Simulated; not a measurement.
Crystal: In2Pt (Damiaoite).

```xyz
3
Lattice="0.0000 3.1820 3.1820 3.1820 0.0000 3.1820 3.1820 3.1820 0.0000" Properties=species:S:1:pos:R:3 pbc="T T T"
Pt    0.0000    0.0000    0.0000
In    4.7730    4.7730    4.7730
In    1.5910    1.5910    1.5910
```

Base run:

| Quantity | Value |
| --- | --- |
| Program | unnamed code |
| Functional | PBEsol |
| Potentials or basis | built-in PAW |
| Cutoff | 420 eV (not typed: the program's choice for these potentials) |
| k mesh | 7 × 7 × 7 |
| Occupations | fermi-dirac, width 0.05 eV |
| Spin | no spin polarisation |

Its results: band gap on the k mesh none (metal or under the smearing width); pressure 0.5 GPa.

Question: After a change of settings the same cell gave: band gap on the k mesh none (metal or under the smearing width); pressure 7.5 GPa. Which change was it?
A. k mesh from 7 × 7 × 7 to 5 × 5 × 5; spin from no spin polarisation to spin-orbit coupling, no magnetisation; potential files from those of the base run to others of the same set
B. functional from PBEsol to revPBE
C. functional from PBEsol to BLYP

Answer: B.

revPBE binds less tightly than PBEsol, so the same cell stands under more pressure.

Caveats: spin-orbit coupling is left out, which moves the levels of the heavy elements; the PAW data sets come from PBE, with cores solved anew for the run's functional, which leaves a small shift of forces and pressure.

Run times: 5 timed runs behind this (inputs of 3 atoms) needed 5.5 to 66 s of wall time each (median 5.8 s), on one thread of Intel Xeon at 2.3 GHz. For example: PBEsol band structure, 5.5 s; BLYP band structure, 5.6 s; revPBE band structure, 8.4 s; PBEsol band structure with spin-orbit coupling, 66 s. The times give a sense of scale, and aren't a controlled comparison. The hosts were shared with other jobs. The program was a development build.
